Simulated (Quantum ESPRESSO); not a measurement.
# GaIr (Pm-3m) in Quantum ESPRESSO: reference runs

How does GaIr come out in PBE? The cell is run as given and disturbed.

All numbers are computed with Quantum ESPRESSO 7.5; they aren't measurements. Logs are shortened: lines on timing, memory, paths and dates and some standing lists are left out, and cuts for length are marked.

### 1 Starting point

It takes space group Pm-3m (No. 221, cubic). The conventional cell has a = 3.004 Å, b = 3.004 Å, c = 3.004 Å, α = 90.00°, β = 90.00°, γ = 90.00°. Around Ir (site symmetry m-3m) lie 8 Ga at 2.60 Å. Ga (site symmetry m-3m) has 8 Ir at 2.60 Å as nearest neighbours.

### 2 Single point, PBE

pw.in

```
&CONTROL
  calculation = 'scf'
  prefix = 'pwscf'
  outdir = './tmp'
  pseudo_dir = './pseudo'
  tprnfor = .true.
  tstress = .true.
  disk_io = 'nowf'
/
&SYSTEM
  ibrav = 0
  nat = 2
  ntyp = 2
  ecutwfc = 70
  ecutrho = 560
  nbnd = 21
  occupations = 'smearing'
  smearing = 'fd'
  degauss = 0.00367493
/
&ELECTRONS
  conv_thr = 4d-10
  electron_maxstep = 120
  mixing_beta = 0.5
/
ATOMIC_SPECIES
Ir   192.2170 Ir_pbe_v1.2.uspp.F.UPF
Ga    69.7230 Ga.pbe-dn-kjpaw_psl.1.0.0.UPF
CELL_PARAMETERS angstrom
   3.0040000000    0.0000000000    0.0000000000
   0.0000000000    3.0040000000    0.0000000000
   0.0000000000    0.0000000000    3.0040000000
ATOMIC_POSITIONS crystal
Ir     0.5000000000    0.5000000000    0.5000000000
Ga     0.0000000000    0.0000000000    0.0000000000
K_POINTS automatic
9 9 9 0 0 0
```

Potentials or basis: SSSP 1.3 efficiency PBE.

On the command line:

```sh
$ OMP_NUM_THREADS=1 pw.x -in pw.in > pw.out
```

pw.out:

```text
This program is part of the open-source Quantum ESPRESSO suite
     for quantum simulation of materials; please cite
         "P. Giannozzi et al., J. Phys.:Condens. Matter 21 395502 (2009);
         "P. Giannozzi et al., J. Phys.:Condens. Matter 29 465901 (2017);
         "P. Giannozzi et al., J. Chem. Phys. 152 154105 (2020);
     in publications or presentations arising from this work. More details at

     file Ga.pbe-dn-kjpaw_psl.1.0.0.UPF: wavefunction(s)  4S renormalized
     Message from routine setup:
     using ibrav=0 with symmetry is DISCOURAGED, use correct ibrav instead

     G-vector sticks info
     --------------------
     sticks:   dense  smooth     PW     G-vecs:    dense   smooth      PW
     Sum        1441     717    221                40843    14411    2469

     Using Slab Decomposition

     bravais-lattice index     =            0
     lattice parameter (alat)  =       5.6767  a.u.
     unit-cell volume          =     182.9348 (a.u.)^3
     number of atoms/cell      =            2
     number of atomic types    =            2
     number of electrons       =        28.00
     number of Kohn-Sham states=           21
     kinetic-energy cutoff     =      70.0000  Ry
     charge density cutoff     =     560.0000  Ry
     scf convergence threshold =      4.0E-10
     mixing beta               =       0.5000
     number of iterations used =            8  plain     mixing
     Exchange-correlation= SLA  PW   PBX  PBC
                           (   1   4   3   4   0   0   0)

     celldm(1)=   5.676737  celldm(2)=   0.000000  celldm(3)=   0.000000
     celldm(4)=   0.000000  celldm(5)=   0.000000  celldm(6)=   0.000000

     crystal axes: (cart. coord. in units of alat)
               a(1) = (   1.000000   0.000000   0.000000 )
               a(2) = (   0.000000   1.000000   0.000000 )
               a(3) = (   0.000000   0.000000   1.000000 )

     reciprocal axes: (cart. coord. in units 2 pi/alat)
               b(1) = (  1.000000  0.000000  0.000000 )
               b(2) = (  0.000000  1.000000  0.000000 )
               b(3) = (  0.000000  0.000000  1.000000 )

     PseudoPot. # 1 for Ir read from file:
     Ir_pbe_v1.2.uspp.F.UPF
     Pseudo is Ultrasoft + core correction, Zval = 15.0
     Generated by new atomic code, or converted to UPF format
     Using radial grid of  983 points,  7 beta functions with:
                l(1) =   0
                l(2) =   0
                l(3) =   1
                l(4) =   1
                l(5) =   1
                l(6) =   2
                l(7) =   2
     Q(r) pseudized with  8 coefficients,  rinner =    1.400   1.400   1.400
                                                       1.400   1.400

     PseudoPot. # 2 for Ga read from file:
     Ga.pbe-dn-kjpaw_psl.1.0.0.UPF
     Pseudo is Projector augmented-wave + core cor, Zval = 13.0
     Generated using "atomic" code by A. Dal Corso  v.5.1
     Shape of augmentation charge: PSQ
     Using radial grid of 1205 points,  6 beta functions with:
                l(1) =   0
                l(2) =   0
                l(3) =   1
                l(4) =   1
                l(5) =   2
                l(6) =   2
     Q(r) pseudized with 0 coefficients

     atomic species   valence    mass     pseudopotential
     Ir               15.00   192.21700     Ir( 1.00)
     Ga               13.00    69.72300     Ga( 1.00)

     48 Sym. Ops., with inversion, found

   Cartesian axes

     site n.     atom                  positions (alat units)
         1        Ir     tau(   1) = (   0.5000000   0.5000000   0.5000000  )
         2        Ga     tau(   2) = (   0.0000000   0.0000000   0.0000000  )

     number of k points=    35  Fermi-Dirac smearing, width (Ry)=  0.0037
                       cart. coord. in units 2pi/alat
        k(    1) = (   0.0000000   0.0000000   0.0000000), wk =   0.0027435
        k(    2) = (   0.0000000   0.0000000   0.1111111), wk =   0.0164609
        k(    3) = (   0.0000000   0.0000000   0.2222222), wk =   0.0164609
        k(    4) = (   0.0000000   0.0000000   0.3333333), wk =   0.0164609
        k(    5) = (   0.0000000   0.0000000   0.4444444), wk =   0.0164609
        k(    6) = (   0.0000000   0.1111111   0.1111111), wk =   0.0329218
[... 27 lines left out ...]
        k(   34) = (   0.3333333   0.4444444   0.4444444), wk =   0.0658436
        k(   35) = (   0.4444444   0.4444444   0.4444444), wk =   0.0219479

     Dense  grid:    40843 G-vectors     FFT dimensions: (  45,  45,  45)

     Smooth grid:    14411 G-vectors     FFT dimensions: (  32,  32,  32)

     Initial potential from superposition of free atoms

     starting charge      27.4970, renormalised to      28.0000

     negative rho (up, down):  3.650E-01 0.000E+00
     Starting wfcs are   21 randomized atomic wfcs

     Self-consistent Calculation

     iteration #  1     ecut=    70.00 Ry     beta= 0.50
     Davidson diagonalization with overlap
     ethr =  1.00E-02,  avg # of iterations =  5.7

     negative rho (up, down):  3.258E-01 0.000E+00

     total energy              =    -459.51313183 Ry
     estimated scf accuracy    <       0.68320981 Ry

     iteration #  2     ecut=    70.00 Ry     beta= 0.50
     Davidson diagonalization with overlap
     ethr =  2.44E-03,  avg # of iterations =  2.1

     negative rho (up, down):  3.316E-01 0.000E+00

     total energy              =    -459.66603206 Ry
     estimated scf accuracy    <       0.20278386 Ry

     iteration #  3     ecut=    70.00 Ry     beta= 0.50
     Davidson diagonalization with overlap
     ethr =  7.24E-04,  avg # of iterations =  5.0

     negative rho (up, down):  3.263E-01 0.000E+00

     total energy              =    -459.74402556 Ry
     estimated scf accuracy    <       0.02864478 Ry

     iteration #  4     ecut=    70.00 Ry     beta= 0.50
     Davidson diagonalization with overlap
     ethr =  1.02E-04,  avg # of iterations =  9.1
[... 6 lines left out ...]
     iteration #  5     ecut=    70.00 Ry     beta= 0.50
     Davidson diagonalization with overlap
     ethr =  5.62E-05,  avg # of iterations =  1.7

     negative rho (up, down):  3.228E-01 0.000E+00

     total energy              =    -459.75840391 Ry
     estimated scf accuracy    <       0.02228195 Ry

     iteration #  6     ecut=    70.00 Ry     beta= 0.50
     Davidson diagonalization with overlap
     ethr =  5.62E-05,  avg # of iterations =  1.2

     negative rho (up, down):  3.232E-01 0.000E+00

     total energy              =    -459.75919248 Ry
     estimated scf accuracy    <       0.00005078 Ry

     iteration #  7     ecut=    70.00 Ry     beta= 0.50
     Davidson diagonalization with overlap
     c_bands:  1 eigenvalues not converged
     c_bands:  1 eigenvalues not converged
     c_bands:  1 eigenvalues not converged
     c_bands:  1 eigenvalues not converged
     ethr =  1.81E-07,  avg # of iterations = 11.2

     negative rho (up, down):  3.232E-01 0.000E+00

     total energy              =    -459.75954643 Ry
     estimated scf accuracy    <       0.00003179 Ry

     iteration #  8     ecut=    70.00 Ry     beta= 0.50
     Davidson diagonalization with overlap
     ethr =  1.14E-07,  avg # of iterations =  1.3

     negative rho (up, down):  3.232E-01 0.000E+00

     total energy              =    -459.75952806 Ry
     estimated scf accuracy    <       0.00002642 Ry

     iteration #  9     ecut=    70.00 Ry     beta= 0.50
     Davidson diagonalization with overlap
     ethr =  9.43E-08,  avg # of iterations =  2.2

     negative rho (up, down):  3.232E-01 0.000E+00

     total energy              =    -459.75952972 Ry
     estimated scf accuracy    <       0.00000314 Ry

     iteration # 10     ecut=    70.00 Ry     beta= 0.50
     Davidson diagonalization with overlap
     ethr =  1.12E-08,  avg # of iterations =  5.7

     negative rho (up, down):  3.232E-01 0.000E+00
[... 53 lines left out ...]
     negative rho (up, down):  3.232E-01 0.000E+00

     total energy              =    -459.75953405 Ry
     estimated scf accuracy    <       0.00000002 Ry

     iteration # 17     ecut=    70.00 Ry     beta= 0.50
     Davidson diagonalization with overlap
     ethr =  7.69E-11,  avg # of iterations =  1.1

     negative rho (up, down):  3.232E-01 0.000E+00

     total energy              =    -459.75953405 Ry
     estimated scf accuracy    <          3.6E-09 Ry

     iteration # 18     ecut=    70.00 Ry     beta= 0.50
     Davidson diagonalization with overlap
     ethr =  1.28E-11,  avg # of iterations =  4.8

     negative rho (up, down):  3.232E-01 0.000E+00

     End of self-consistent calculation

          k = 0.0000 0.0000 0.0000 (  1839 PWs)   bands (ev):

   -28.7207 -28.7207 -28.7207   5.0351   5.0351   5.3024   5.3024   5.3024
     7.6844  15.4322  15.4322  19.2044  19.2044  19.2044  24.5379  24.5379
    24.5379  30.2452  31.3747  33.2789  33.2789

          k = 0.0000 0.0000 0.1111 (  1811 PWs)   bands (ev):

   -28.7389 -28.7193 -28.7193   5.0433   5.0648   5.2965   5.2965   5.3062
     7.9348  15.4691  15.4912  18.8225  18.8225  19.2105  23.3360  25.1661
    25.1661  31.0275  31.3948  32.5417  34.2165

          k = 0.0000 0.0000 0.2222 (  1815 PWs)   bands (ev):

   -28.7845 -28.7156 -28.7156   5.0641   5.1389   5.2816   5.2816   5.3156
     8.6673  15.4241  15.5656  18.0684  18.0684  19.2258  21.5690  26.6659
    26.6659  31.1741  31.3366  31.6341  37.1269

          k = 0.0000 0.0000 0.3333 (  1815 PWs)   bands (ev):

   -28.8361 -28.7114 -28.7114   5.0878   5.2215   5.2649   5.2649   5.3264
     9.8286  14.6107  15.6816  17.4071  17.4071  19.2435  20.8111  28.5937
    28.5937  30.0023  31.3509  31.7625  35.6436

          k = 0.0000 0.0000 0.4444 (  1820 PWs)   bands (ev):

   -28.8696 -28.7087 -28.7087   5.1033   5.2541   5.2541   5.2745   5.3334
    11.3273  13.0596  15.7614  17.0409  17.0409  19.2551  20.9216  29.3512
    30.7692  30.7692  31.3577  31.7670  33.1641
[... 159 lines left out ...]
   -28.8138 -28.8119 -28.8119   5.1295   5.1810   5.1810   5.3561   5.3561
    12.4158  14.9667  14.9667  18.4727  18.4727  18.5384  22.3426  24.8536
    24.8536  27.9990  30.5686  30.5686  31.3656

          k = 0.3333 0.3333 0.4444 (  1801 PWs)   bands (ev):

   -28.8447 -28.8097 -28.8088   5.1156   5.1701   5.1752   5.3573   5.4150
    12.8829  14.6182  14.6280  18.5442  18.7580  20.4609  21.6144  22.8674
    26.5612  27.6361  28.6309  30.9050  31.3645

          k = 0.3333 0.4444 0.4444 (  1804 PWs)   bands (ev):

   -28.8414 -28.8412 -28.8060   5.1190   5.1613   5.1619   5.3850   5.4496
    13.1818  14.3616  14.4158  18.7500  20.1269  20.6661  21.4128  23.0546
    24.8702  27.9834  29.0598  29.8270  31.3519

          k = 0.4444 0.4444 0.4444 (  1808 PWs)   bands (ev):

   -28.8381 -28.8379 -28.8379   5.1399   5.1522   5.1522   5.4507   5.4507
    13.6618  14.0223  14.0223  19.5430  20.2175  20.2175  22.6178  24.4378
    24.4378  27.5999  28.3021  28.3021  29.5540

     the Fermi energy is    20.6764 ev

!    total energy              =    -459.75953405 Ry
     estimated scf accuracy    <          2.9E-10 Ry
     smearing contrib. (-TS)   =      -0.00036614 Ry
     internal energy E=F+TS    =    -459.75916791 Ry

     The total energy is F=E-TS. E is the sum of the following terms:
     one-electron contribution =     -77.58546524 Ry
     hartree contribution      =      70.51643474 Ry
     xc contribution           =     -88.95718795 Ry
     ewald contribution        =    -252.01980734 Ry
     one-center paw contrib.   =    -111.71314211 Ry

     convergence has been achieved in  18 iterations

     negative rho (up, down):  3.232E-01 0.000E+00

     Forces acting on atoms (cartesian axes, Ry/au):

     atom    1 type  1   force =     0.00000000    0.00000000    0.00000000
     atom    2 type  2   force =     0.00000000    0.00000000    0.00000000

     Total force =     0.000000     Total SCF correction =     0.000000

     Computing stress (Cartesian axis) and pressure

     negative rho (up, down):  3.232E-01 0.000E+00
          total   stress  (Ry/bohr**3)                   (kbar)     P=      127.15
   0.00086434   0.00000000   0.00000000          127.15        0.00        0.00
   0.00000000   0.00086434   0.00000000            0.00      127.15        0.00
   0.00000000   0.00000000   0.00086434            0.00        0.00      127.15

=------------------------------------------------------------------------------=
   JOB DONE.
=------------------------------------------------------------------------------=
```

It took 48 s on 1 thread of Arm Neoverse V1, shared host; peak memory 0.23 GiB.

Results:

```yaml
Free_energy: -6255.3471 eV
Pressure: 12.7 GPa
Band_gap_on_the_k_mesh: none (metal or under the smearing width)
```

Spin-orbit coupling is left out, which matters for the levels of Ir.

### 3 Single point, PBE (atoms moved at random, drawn with an rms of 0.05 Å)

Edit pw.in of step 2 so:

```diff
@@ -33,4 +33,4 @@
 ATOMIC_POSITIONS crystal
-Ir     0.5000000000    0.5000000000    0.5000000000
-Ga     0.0000000000    0.0000000000    0.0000000000
+Ir     0.5066310000    0.5005340000    0.4815010000
+Ga    -0.0058440000   -0.0152800000   -0.0170330000
 K_POINTS automatic
```

Potentials or basis: SSSP 1.3 efficiency PBE.

On the command line:

```sh
$ OMP_NUM_THREADS=1 pw.x -in pw.in > pw.out
```

Run time: 4.7 min. Hardware: 1 thread of Arm Neoverse V1, shared host; peak memory 0.42 GiB.

It converged, with:

| Property | Result |
| --- | --- |
| Free energy | -6255.3341 eV |
| Pressure | 13.1 GPa |
| Largest force | 0.432 eV/Å |
| Band gap on the k mesh | none (metal or under the smearing width) |

Forces in eV/Å, atoms in the order of the input:
```
Ir  -0.268 -0.338  0.032
Ga   0.268  0.338 -0.032
```

Stress tensor (GPa, compression positive):
```
13.05  0.45 -0.04
 0.45 12.98 -0.05
-0.04 -0.05 13.16
```

Levels at points of the mesh, in eV from the Fermi level:
```csv
k point,band 11,band 12,band 13,band 14,band 15,band 16,band 17,band 18
"(0.00, 0.00, 0.00)",-5.25,-1.48,-1.48,-1.47,3.87,3.88,3.88,9.56
```
